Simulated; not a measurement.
Space group Pm-3m (No. 221). a = 3.155 Å, b = 3.155 Å, c = 3.155 Å, α = 90.00°, β = 90.00°, γ = 90.00°
| atom | site | symmetry | x | y | z |
| --- | --- | --- | --- | --- | --- |
| Ti | 1b | m-3m | 0.5000 | 0.5000 | 0.5000 |
| Pd | 1a | m-3m | 0.0000 | 0.0000 | 0.0000 |

Equation of state of this TiPd structure (not necessarily the ground state), with shape and atoms relaxed at each volume where symmetry leaves them free. It has no gap at any of these volumes. Method: DFT r2SCAN, scalar-relativistic, plane waves, PAW.

Plane waves to 500 eV, a k mesh through Γ of 14×14×14 on the computed 2-atom cell and Gaussian smearing (0.10 eV); no spin polarisation.

```tsv
V (Å³/atom)	E − E(largest V) (meV/atom)	P (GPa)
14.766	5.99	11.68
15.237	-18.69	5.36
15.708	-26.26	-0.01
16.180	-19.30	-4.57
16.651	0.00	-8.44
```

Fit a third-order Birch–Murnaghan equation to E(V).

V0 = 15.71 Å³/atom, B0 = 164 GPa, B0' = 4.4.

Wall times with 2 atoms in the input, where recorded: r2SCAN single point (4 runs), 6.5 to 7.8 s each; r2SCAN cell relaxation, 37 s. They ran on one thread of Arm Neoverse V2. Each time covers all that its run computed. The hosts were shared, so the times are rough. The program was a development build.
